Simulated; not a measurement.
Clean, relaxed (100) surface of Ge, space group Fd-3m (No. 227) (top face towards +c; atoms held fixed, by place in the list: 1, 2, 3):

```
Ge
1.0
     4.01337    0.00000    0.00000
     0.00000    4.01337    0.00000
     0.00000    0.00000   24.09470
Ge
6
Direct
  0.00000 0.50000 0.35277
  0.00000 0.00000 0.41166
  0.50000 0.00000 0.47055
  0.50000 0.50000 0.52919
  0.00000 0.50000 0.58910
  0.00000 0.00000 0.64839
```

Computed with DFT PBEsol, scalar-relativistic, plane waves, PAW. Cutoff 420 eV; k points 7×7×1 on the computed 6-atom cell (Γ-centred); Gaussian smearing, width 0.10 eV; no spin polarisation. The cell repeats along c with a dipole correction in the vacuum.

E_ads counts from the clean slab and the free adsorbate (spin-polarised where it has unpaired electrons); negative means bound. With the adsorbate the cell is lengthened along c to keep the vacuum.

**Question.** H (atom) is put on the top face (one adsorbate per 16.1 Å²) at each of these sites and relaxed. Order them from strongest to weakest binding.
A. hollow (Ge-Ge) at (0.50, 0.50), 1.0 Å under the top layer
B. top (Ge) at (0.00, 0.00)
C. bridge (Ge-Ge) at (0.50, 0.00), 1.0 Å under the top layer

**Answer.** B (-2.64 eV), C (-2.53 eV), A (-1.27 eV).

Each end is the local minimum or symmetric point that its start leads to. The slab is only 7.1 Å thick, so the energies aren't converged with thickness.

For at least one of the starts the bottom face's work function also shifts by over 0.1 eV: the slab is too thin to screen the adsorbate, so the work functions aren't converged with thickness.

The adsorbed runs have no spin polarisation, so weakly bound open-shell ends lie too high.

Wall times, where recorded: PBEsol cell relaxation (2 atoms), 7.5 s on 2 threads of AMD EPYC 7R13 (Zen 3); PBEsol single point, 27 s on one thread (processor not recorded); PBEsol relaxation (4 runs, 6 to 7 atoms), 33 s to 2.5 min each on 2 threads of Intel Xeon Platinum 8375C (Ice Lake). The times give a sense of scale, and aren't a controlled comparison. Some hosts were shared, and the program was a development build.
